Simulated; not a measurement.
CaMn2P2:

```
Mn Ca P
1.0
     3.79455    0.00000    0.00000
    -1.89728    3.28618    0.00000
     0.00000    0.00000    6.78174
Mn Ca P
2 1 2
Direct
  0.66667 0.33333 0.38335
  0.33333 0.66667 0.61665
  0.00000 0.00000 0.00000
  0.33333 0.66667 0.28199
  0.66667 0.33333 0.71801
```

The cell is a database's computed one.

```yaml
Program: an electronic-structure code
Task: relaxation of cell and atoms
Functional: PBE
Dispersion: D3(BJ)
Potentials_or_basis: built-in PAW
Cutoff: "420 eV (not typed: the program's choice for these potentials)"
k_mesh: 8 × 8 × 4
Occupations: fermi-dirac, width 0.05 eV
Spin: collinear spin, ferromagnetic start
Starting_moments: "[4.0, 4.0, 0.0, 0.0, 0.0] μB"
```

At the start: volume 16.91 Å³/atom.

Task: Where does the relaxation end?

Result: It ends after 6 steps and the volume is 16.16 Å³/atom (-4.4 %); space group P-3m1 (No. 164, to 0.05 Å); moment 3.59 μB per cell.

Step by step:
```tsv
step	energy change (eV)	largest force (eV/Å)	volume (Å³)
1	0.0000	0.0697	84.57
2	-0.0367	0.2998	80.74
3	-0.0502	0.0521	80.83
4	-0.0506	0.0100	80.83
5	-0.0507	0.0002	80.81
6	-0.0501	0.0002	80.81
```

Final structure:
```
Mn Ca P
1.0
     3.73854    0.00000    0.00000
    -1.86927    3.23767    0.00000
     0.00000    0.00000    6.67651
Mn Ca P
2 1 2
Direct
  0.66667 0.33333 0.38330
  0.33333 0.66667 0.61670
  0.00000 0.00000 0.00000
  0.33333 0.66667 0.28007
  0.66667 0.33333 0.71993
```

Caveat: the plane-wave basis is chosen anew once the cell has moved, so the energies of steps on either side of that aren't comparable; only a ferromagnetic start was run, and an antiferromagnetic order may lie lower in energy.

Timing: the PBE+D3(BJ) cell relaxation behind this (5 atoms in its input) took 68 s of wall time on 2 threads of Arm Neoverse N1, with a peak memory of 0.49 GiB. The command was `dft run input.yaml --threads 2 --pin off --max-ram 5120MiB --backend cpu --events-out ev --progress --plain --runs-dir out`. The host was shared with other jobs. The program was a development build.
